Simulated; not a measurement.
## YAlSi under pressure: fit and missing row

YAlSi, Cmcm, a = 3.976 Å, b = 10.198 Å, c = 5.671 Å. The structure is a COD entry; whether it is the stable form wasn't checked. The program: PBEsol, PAW, 420 eV, Γ-centred 10×10×6 mesh on 6 atoms, Gaussian smearing 0.10 eV; no spin polarisation. Cell and atoms are relaxed at each pressure, and no other structure is tried, so the rows at high pressure may lie past a change of phase.

| V (Å³/atom) | P (GPa) |
| --- | --- |
| ? | 89.98 |
| 14.279 | 50.00 |
| 15.956 | 25.02 |
| 17.280 | 12.01 |
| 18.423 | 4.00 |
| 18.960 | 1.00 |
| 19.163 | -0.02 |
| 19.368 | -1.00 |

Take V0 = 19.163 Å³/atom, count pressures from its P0 = -0.02 GPa, fit the third-order Birch–Murnaghan form to the other rows, and predict the missing volume.

With the Eulerian strain f = ½[(V0/V)^(2/3) − 1] and y = (P − P0)/[3f(1 + 2f)^(5/2)], the form is the line y = B0 + 1.5 B0 (B0′ − 4) f. Rows (f, y): 0.10834, 94.3; 0.06493, 94.7; 0.03569, 94.6; 0.01330, 94.4; 0.00356, 93.8; -0.00353, 94.2. Means f = 0.03705, y = 94.333; Σ(Δf)² = 0.009194, ΣΔfΔy = 0.02917; the slope is their ratio. y = 94.22 + 3.173 f GPa, so B0 = 94.2 GPa and B0′ = 4 + 2 × (3.173)/(3 × 94.22) = 4.02. P = 89.98 GPa is met at f = 0.15888 (y = 94.72), so V = V0 (1 + 2f)^(−3/2) = 12.668 Å³/atom. The run gave 12.598 Å³/atom, so the fit is 0.070 Å³/atom too high, 1 % of the span of the series, against an rms of 0.005 Å³/atom on the fitted rows. The row lies outside the fitted range. The points of y bend away from a line: a fourth-order term fitted to them gives P = 90.52 GPa at this row's volume (the line 92.22, the run 89.98). Also, this row ran on the mesh 12×12×8, its neighbour on 10×10×8, which can shift it a little.

The mesh isn't the same in all rows (10×10×6, 10×10×8, 12×12×8).

Run times: 8 of the runs behind this (inputs of 6 atoms) needed 25 s to 2.1 min of wall time each (median 70 s), on one thread of AMD EPYC 9R45 (Zen 5) or Arm Neoverse V2. Of these: PBEsol cell relaxation, 25 s. Launch command: `dft run input.yaml --threads 1 --pin off --max-ram 2560MiB --backend cpu --events-out ev --progress --plain --runs-dir out`. The hosts were shared, and the program was a development build.
